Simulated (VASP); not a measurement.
TaIn2S2 in VASP: convergence with k mesh

Slab: TaIn2S2, a slab with vacuum.

```
CELL_PARAMETERS angstrom
3.31575 0.00000 0.00000
-1.65788 2.87152 0.00000
0.00000 0.00000 23.83041
ATOMIC_POSITIONS crystal
In 0.66667 0.33333 0.31472
In 0.66667 0.33333 0.68528
S 0.66667 0.33333 0.43482
S 0.66667 0.33333 0.56518
Ta 0.00000 0.00000 0.50000
```

```yaml
Program: VASP 6.6.1
Task: single point
Functional: PBE
Potentials_or_basis: VASP PAW PBE potentials, release 64 (In_d, S, Ta_pv)
Cutoff: 520 eV
k_mesh: 2 × 2 × 1
Occupations: gaussian, width 0.02 eV
Spin: no spin polarisation
```

These are the settings of the first run; the series varies k mesh, with any setting tied to it.

Hardware: 1 thread of AMD EPYC 9R45 96-Core Processor (Zen 5), on a shared host.

| k mesh | energy less the tightest run, at zero smearing (meV/atom) | largest force (eV/Å) | SCF cycles | CPU time (s) | peak memory (GiB) |
| --- | --- | --- | --- | --- | --- |
| 2 × 2 × 1 | 397.82 | 0.269 | 35 | 41 | 0.33 |
| 3 × 3 × 1 | 176.78 | 0.354 | 24 | 34 | 0.34 |
| 4 × 4 × 1 | -6.38 | 0.433 | 24 | 43 | 0.33 |
| 5 × 5 × 1 | 12.41 | 0.415 | 27 | 56 | 0.34 |
| 7 × 7 × 1 | -9.66 | 0.411 | 25 | 76 | 0.36 |
| 8 × 8 × 1 | -7.53 | 0.415 | 25 | 89 | 0.36 |
| 10 × 10 × 1 | 1.07 | 0.417 | 23 | 120 | 0.39 |
| 13 × 13 × 1 | -3.40 | 0.416 | 24 | 170 | 0.41 |
| 15 × 15 × 1 | 0.00 | 0.428 | 24 | 210 | 0.45 |

Not settled before the last step: the energy (to 1 meV/atom), the largest force (to 0.005 eV/Å). Meshes of other sizes hit other points, so gaps and Fermi surfaces needn't settle smoothly. The tightest run that finished is the yardstick and may itself not be fully converged.

Spin-orbit coupling is left out, which matters for the levels of Ta.
